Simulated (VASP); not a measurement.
# MnAu under changes of volume

One of the cells (15.636 Å³/atom); the others are scaled copies at fixed shape and fractional positions:

```xyz
2
Lattice="3.1506 0.0000 0.0000 0.0000 3.1506 0.0000 0.0000 0.0000 3.1506" Properties=species:S:1:pos:R:3 pbc="T T T"
Au    0.0000    0.0000    0.0000
Mn    1.5753    1.5753    1.5753
```

The cell comes from a database or a generator and needn't be the stable form of this composition.

```yaml
Program: VASP 6.6.1
Functional: PBEsol
Potentials_or_basis: VASP PAW PBE potentials, release 64 (Au, Mn_pv)
Cutoff: 520 eV
k_mesh: 8 × 8 × 8
Occupations: fermi-dirac, width 0.05 eV
Spin: collinear spin, ferromagnetic start
Starting_moments: "[0.0, 4.0] μB"
```

| volume (Å³/atom) | energy over the lowest point (meV/atom) | pressure (GPa) | moment (μB per cell) |
| --- | --- | --- | --- |
| 15.011 | 11.09 | 6.0 | 3.85 |
| 15.324 | 2.54 | 2.6 | 3.88 |
| 15.636 | 0.00 | -0.2 | 3.92 |
| 15.949 | ? | ? | ? |
| 16.262 | 9.64 | -4.8 | 4.02 |

Question: What does the run at 15.949 Å³/atom give?

Answer: Energy over the lowest point 2.63 meV/atom; pressure -2.7 GPa; moment 3.97 μB per cell.

Worked out: A Birch-Murnaghan fit of order 2 (a polynomial in V^(-2/3)) to the other rows has its minimum at 15.64 Å³/atom with B0 = V·E''(V) = 133 GPa. It gives 2.44 meV/atom at 15.949 Å³/atom, against the run's 2.63, and -dE/dV = -2.5 GPa, against -2.7. A straight line through the other rows of the moment, of slope 0.138 μB per Å³/atom, gives 3.97 μB, against the run's 3.97.

Energies are extrapolated to zero smearing.

Caveats: the PAW data sets were made with another functional, which shifts forces and pressure a little.

Time and hardware: 4 timed runs behind this (PBEsol equation of state; inputs of 2 atoms) took 11 s of wall time each, on one MPI rank of Intel Xeon 6975P-C (Granite Rapids). Launch command: `mpirun -np 1 vasp_std > vasp.out`. The hosts were shared, so the times are rough.
